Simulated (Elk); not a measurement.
# Magneto-optics of AlFe3 (Fm-3m)

```
CELL_PARAMETERS angstrom
0.00000 2.88714 2.88714
2.88714 0.00000 2.88714
2.88714 2.88714 0.00000
ATOMIC_POSITIONS crystal
Al 0.00000 0.00000 0.00000
Fe 0.50000 0.50000 0.50000
Fe 0.25000 0.25000 0.25000
Fe 0.75000 0.75000 0.75000
```

Geometry: a structure from the Materials Project; nothing is relaxed.

Functional, mesh and filling: LDA, 8×8×8 k mesh, Fermi–Dirac smearing of 0.05 eV. Elk is version 11.2.3 with local patches, all-electron APW+lo. Site moments are integrated in spheres about the atoms. Seed fields start moments on Fe2↑, Fe3↑, Fe4↑.

Spin–orbit coupling is on, with moments along z. The ground state is converged again, to looser thresholds, on a 11×11×11 mesh, where the moments are read and the optical conductivity of independent particles is summed with a Lorentzian width of 0.5 eV and a Drude term of the same width. θ + iε = −σxy/(σxx √(1 + 4πiσxx/ω)) for light along z, polarised along x, and the spin magnetisation along +z, which has the majority spins' angular momentum along −z.

| ħω (eV) | rotation θ (°) | ellipticity ε (°) | Re σxx (10¹⁵ s⁻¹) | ω Im σxy (10³⁰ s⁻²) |
| --- | --- | --- | --- | --- |
| 0.40 | -0.115 | +0.152 | 5.86 | +0.021 |
| 0.60 | -0.205 | +0.192 | 5.37 | +0.059 |
| 0.80 | -0.307 | +0.169 | 5.27 | +0.123 |
| 1.00 | -0.365 | +0.098 | 5.42 | +0.207 |
| 1.20 | -0.375 | +0.030 | 5.73 | +0.301 |
| 1.40 | -0.362 | -0.017 | 6.02 | +0.393 |
| 1.60 | -0.345 | -0.043 | 6.13 | +0.462 |
| 1.80 | -0.336 | -0.057 | 6.06 | +0.505 |
| 2.00 | -0.336 | -0.075 | 5.93 | +0.546 |
| 2.20 | -0.331 | -0.100 | 5.78 | +0.575 |
| 2.39 | -0.318 | -0.122 | 5.60 | +0.575 |
| 2.59 | -0.305 | -0.136 | 5.37 | +0.555 |
| 2.79 | -0.294 | -0.149 | 5.09 | +0.525 |
| 2.99 | -0.284 | -0.161 | 4.78 | +0.485 |
| 3.19 | -0.275 | -0.173 | 4.48 | +0.443 |
| 3.39 | -0.267 | -0.185 | 4.21 | +0.407 |
| 3.59 | -0.261 | -0.200 | 4.02 | +0.385 |
| 3.79 | -0.253 | -0.220 | 3.90 | +0.375 |
| 3.99 | -0.241 | -0.246 | 3.87 | +0.377 |
| 4.19 | -0.218 | -0.278 | 3.88 | +0.375 |
| 4.39 | -0.175 | -0.309 | 3.90 | +0.356 |
| 4.59 | -0.113 | -0.321 | 3.97 | +0.312 |
| 4.79 | -0.050 | -0.302 | 4.09 | +0.250 |
| 4.99 | -0.008 | -0.259 | 4.22 | +0.184 |
| 5.19 | +0.008 | -0.218 | 4.29 | +0.135 |
| 5.39 | +0.014 | -0.187 | 4.28 | +0.102 |
| 5.59 | +0.018 | -0.163 | 4.27 | +0.082 |
| 5.79 | +0.021 | -0.141 | 4.31 | +0.069 |
| 5.99 | +0.024 | -0.121 | 4.40 | +0.053 |
| 6.19 | +0.026 | -0.097 | 4.48 | +0.033 |
| 6.39 | +0.020 | -0.072 | 4.56 | +0.022 |
| 6.59 | +0.005 | -0.052 | 4.61 | +0.032 |
| 6.78 | -0.011 | -0.043 | 4.66 | +0.055 |
| 6.98 | -0.023 | -0.041 | 4.69 | +0.079 |

Problem. What spin and orbital moments go with this spectrum?

Solution. Site moments (μB): Al1 -0.05, Fe2 2.37, Fe3 1.84, Fe4 1.84. Cell moment 5.88 μB. Orbital moments in the spheres (μB, signed like the spin moments): Al1 -0.001, Fe2 +0.045, Fe3 +0.062, Fe4 +0.062.

Elk makes no search for lower states. An unnamed-code run of the same cell ends with similar spin moments, but no second code checked the orbital moments or the optical spectrum, which moves with the basis, the empty states and the mesh. The magnetic state is the one that this cell and start allow. It needn't be the compound's measured order, which may need a larger cell or be absent.

Timing: a run of the Elk calculation behind this (4 atoms in its input) took 27 min of wall time on 2 threads of AMD EPYC 7R43 (Zen 3). Command: `OMP_NUM_THREADS=2 elk`. The host was shared, so the time is rough.
